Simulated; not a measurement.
## Al₂O₃: energy along a strain

Al₂O₃, R-3, a = 4.802 Å, c = 13.405 Å. This isn't the usual stable structure of the compound. The program: r2SCAN, PAW, 500 eV, Γ-centred 6×6×6 mesh on 10 atoms, Gaussian smearing 0.05 eV; no spin polarisation. Cell vectors (Å): 2.401 1.386 4.468; -2.401 1.386 4.468; 0.000 -2.772 4.468. The cell is strained by x per cent times the pattern (1 1 0 0 0 0) in the order xx yy zz yz xz xy (engineering shears), with fractional coordinates held. y is the free energy over the start, V0 = 8.923 Å³/atom.

```
x (%) y (meV/atom)
-6.00             ?
-4.50         83.87
-3.00         35.95
-1.50          8.67
 0.00          0.00
 1.50          8.06
 3.00         31.17
 4.50         67.77
 5.25         90.69
 6.00        116.46
```

Problem. Fit y = c2 x² + c3 x³ to the other rows, get the stiffness along the pattern, and predict the missing energy.

Solution. Least squares on the rows shown. y = 3.7471 x² − 0.086389 x³. The clamped-ion stiffness p·C·p = 2 × 37.47 eV × 160.2 / 8.923 Å³ = 1345 GPa. At x = -6.00 the fit asked for gives 153.56 meV/atom. The run gave 154.70 meV/atom, so the fit is 1.14 meV/atom too low, 0.74 % of the span of the series, against an rms of 0.16 meV/atom on the fitted rows. The row lies outside the fitted range. With a term in x⁴ added, a fit to the same known rows predicts 154.63 meV/atom, so most of the miss is curvature that the known rows already hold.

Time and hardware: 10 of the runs behind this (r2SCAN single point; inputs of 10 atoms) needed 9.8 to 14 s of wall time each (median 11 s), on 2 threads of Arm Neoverse V1 or Arm Neoverse V2. Launch command: `dft run input.yaml --threads 2 --pin off --max-ram 5120MiB --backend cpu --events-out ev --progress --plain --runs-dir out`. The hosts were shared, and the program was a development build.
